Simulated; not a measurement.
**ZrS: course of a relaxation**

Theory: DFT PBEsol, scalar-relativistic, plane waves, PAW. (420 eV cutoff, 14×14×10 k-mesh, Gaussian smearing of 0.10 eV, no spin polarisation)

What was changed: biaxial strain in the a-b plane, c and atoms relaxed: -3.0 %.

Command:

```bash
dft run input.yaml --threads 1 --pin off --max-ram 2560MiB --backend cpu --events-out ev --progress --plain --runs-dir out
```

Input:

```yaml
crystal:
  lattice:
    - [2.5055830902, 2.5055830902, 0.0]
    - [-2.5055830902, 2.5055830902, 0.0]
    - [0.0, 0.0, 5.259141414]
  atoms:
    - { symbol: Zr, position: [0.0, 0.0, 0.0] }
    - { symbol: Zr, position: [0.5, 0.5, 0.5] }
    - { symbol: S, position: [0.5, 0.5, 0.0] }
    - { symbol: S, position: [0.0, 0.0, 0.5] }
basis:
  ecutwfc: 420
kpoints:
  mp_grid: { grid: [14, 14, 10] }
hamiltonian:
  xc: pbesol
scf:
  occupations: { method: gaussian, width: 0.1 }
output:
  forces: true
  stress: true
  eigenvalues: true
  write_density: true
  write_potential: true
  elf: true
  volumetric_format: npy
relax:
  adjacent_minimum: "off"
  f_tol: 0.008
  max_steps: 40
  cell: { stress_tol: 0.015, fix: [a, b, gamma] }
```

F is the free energy. Steps run on the plane waves of an earlier cell, but the last one, and at times one on the way, on a freshly chosen basis, so a repeated geometry can differ a little in energy. The held parts of the cell keep their stress, so P needn't end at zero.

Steps:

```tsv
step	F − F(1) (eV)	largest force component (eV/Å)	V (Å³/atom)	P (GPa)
1	0.0000	0.000	16.508	8.02
2	-0.0045	0.000	16.337	9.56
3	-0.0047	0.000	16.370	9.25
4	-0.0047	0.000	16.368	9.27
5	-0.0046	0.000	16.368	9.27
```

Relaxed structure:

```xyz
4
Lattice="2.5056 2.5056 0.0000 -2.5056 2.5056 0.0000 0.0000 0.0000 5.2146" Properties=species:S:1:pos:R:3 pbc="T T T"
Zr    0.0000    0.0000    0.0000
Zr    0.0000    2.5056    2.6073
S     0.0000    2.5056    0.0000
S     0.0000    0.0000    2.6073
```

The structure is tetragonal, space group I4/mmm (No. 139). Conventional cell: a = 3.543 Å, b = 3.543 Å, c = 5.215 Å, α = 90.00°, β = 90.00°, γ = 90.00°. Zr (site symmetry 4/mmm) has 6 S at 2.51 to 2.61 Å as nearest neighbours. S (site symmetry 4/mmm) is surrounded by 6 Zr at 2.51 to 2.61 Å.

The run converged. It took 100 s on 1 thread of Arm Neoverse V1, on a shared host, peak memory 0.56 GiB.